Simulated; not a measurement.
**CsCl: energy along a strain**

CsCl, Fm-3m, a = 7.020 Å (as given, not relaxed at this level: -1.7 GPa). This isn't the usual stable structure of the compound. The program: LDA, PAW, 420 eV, Γ-centred 6×6×6 mesh on 2 atoms, Gaussian smearing 0.05 eV; no spin polarisation. Cell vectors (Å): 0.000 3.510 3.510; 3.510 0.000 3.510; 3.510 3.510 0.000. The cell is strained by x per cent times the pattern (1 1 0 0 0 0) in the order xx yy zz yz xz xy (engineering shears), with fractional coordinates held. y is the free energy over the start, V0 = 43.244 Å³/atom. Points with a strain past 8.5 % were computed too (3) and aren't used here.

```tsv
x (%)	y (meV/atom)
-7.50	?
-5.00	-22.68
-2.50	-18.13
0.00	0.00
2.50	27.22
5.00	60.19
7.50	96.46
```

Task: Fit y = c1 x + c2 x² + c3 x³ to the other rows, get the stiffness along the pattern, and predict the missing energy.

Result: Least squares on the rows shown. y = 9.2099 x + 0.75234 x² − 0.035594 x³. The clamped-ion stiffness p·C·p = 2 × 7.523 eV × 160.2 / 43.244 Å³ = 56 GPa (second derivative at the start, which stands under stress). At x = -7.50 the fit asked for gives -11.74 meV/atom. The run gave -7.60 meV/atom, so the fit is 4.14 meV/atom too low, 3.5 % of the span of the series, against an rms of 0.20 meV/atom on the fitted rows. The row lies outside the fitted range. With a term in x⁴ added, a fit to the same known rows predicts -8.20 meV/atom, so most of the miss is curvature that the known rows already hold.

Time and hardware: 10 of the runs behind this (LDA single point; inputs of 2 atoms) took 1.7 to 2.7 s of wall time each (median 2.1 s), on one thread of Arm Neoverse N1 or Arm Neoverse V2. Launch command: `dft run input.yaml --threads 1 --pin off --max-ram 2560MiB --backend cpu --events-out ev --progress --plain --runs-dir out`. The hosts were shared, so the times are rough. The program was a development build.
